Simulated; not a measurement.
**CaFe2P2 at several levels of theory**

One geometry, relaxed with PBE, and single points on it; plane waves with PAW potentials, scalar-relativistic unless the row names spin-orbit coupling. Collinear spin, which adds to the cost, in r2SCAN (no moment survived); no spin polarisation in PBE, PBEsol. Meshes are on the primitive cell of 5 atoms. Gaps are the least over mesh and band path; pressure is positive in compression. Smearing is Gaussian, 0.10 eV.

```xyz
5
Lattice="-1.9129 1.9129 4.9626 1.9129 -1.9129 4.9626 1.9129 1.9129 -4.9626" Properties=species:S:1:pos:R:3 pbc="T T T"
Ca    0.0000    0.0000    0.0000
Fe    0.0000    1.9129    2.4813
Fe    1.9129    0.0000    2.4813
P     0.0000    0.0000    3.5662
P     0.0000    0.0000    6.3590
```

```csv
level,cutoff (eV),k mesh,gap (eV),pressure (GPa),rough cost with bands (core-min)
PBE,420,14×14×14,0,0.0,1.4
```

Q: What do r2SCAN, PBEsol give on the same cell?

A:
| level | cutoff (eV) | k mesh | gap (eV) | pressure (GPa) | rough cost with bands (core-min) |
| --- | --- | --- | --- | --- | --- |
| r2SCAN | 500 | 14×14×14 | 0 | -3.3 | 6 |
| PBEsol | 420 | 14×14×14 | 0 | -5.4 | 1.3 |

Only parallel moments were tried here.